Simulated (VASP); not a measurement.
Crystal: Mg3Sb2.

```
Sb Mg
1.0
     4.58200    0.00000    0.00000
    -2.29100    3.96813    0.00000
     0.00000    0.00000    7.24400
Sb Mg
2 3
Direct
  0.66667 0.33333 0.76500
  0.33333 0.66667 0.23500
  0.00000 0.00000 0.00000
  0.66667 0.33333 0.37000
  0.33333 0.66667 0.63000
```

```yaml
Program: VASP 6.6.1
Task: relaxation of cell and atoms
Functional: PBE
Dispersion: MBD
Potentials_or_basis: VASP PAW PBE potentials, release 64 (Sb, Mg)
Cutoff: 600 eV
k_mesh: 7 × 7 × 4
Occupations: fermi-dirac, width 0.05 eV
Spin: no spin polarisation
```

At the start: pressure -1.3 GPa; volume 26.34 Å³/atom.

Task: How do energy, volume and symmetry change on relaxing?

Result: Over 10 steps the energy falls by 17.4 meV/atom and the volume is 25.19 Å³/atom (-4.4 %); space group P-3m1 (No. 164, to 0.05 Å).

The path:
```
step  energy change (eV)  largest force (eV/Å)  pressure (GPa)  volume (Å³)
   1              0.0000                0.5670           -1.29       131.71
   2             -0.0481                0.4568           -0.10       127.70
   3             -0.0494                0.3202            1.60       123.09
   4             -0.0568                0.3855            0.77       125.21
   5             -0.0800                0.1442            0.19       126.04
   6             -0.0834                0.0656            0.01       126.33
   7             -0.0842                0.0869           -0.34       126.89
   8             -0.0848                0.0391           -0.15       126.58
   9             -0.0866                0.0116           -0.01       126.11
  10             -0.0870                0.0054            0.04       125.96
```

Final structure:
```yaml
crystal:
  lattice:
    - [4.52378, 0.00000, 0.00000]
    - [-2.26189, 3.91771, 0.00000]
    - [0.00000, 0.00000, 7.10702]
  atoms:
    - { symbol: Sb, position: [0.66667, 0.33333, 0.77931] }
    - { symbol: Sb, position: [0.33333, 0.66667, 0.22069] }
    - { symbol: Mg, position: [0.00000, 0.00000, 0.00000] }
    - { symbol: Mg, position: [0.66667, 0.33333, 0.36681] }
    - { symbol: Mg, position: [0.33333, 0.66667, 0.63319] }
```

Timing: the VASP run behind this (5 atoms in its input) took 5 min on one MPI rank of AMD EPYC 9R45 (Zen 5). Command: `mpirun -np 1 vasp_std > vasp.out`. The host was shared with other jobs, which can slow a run.
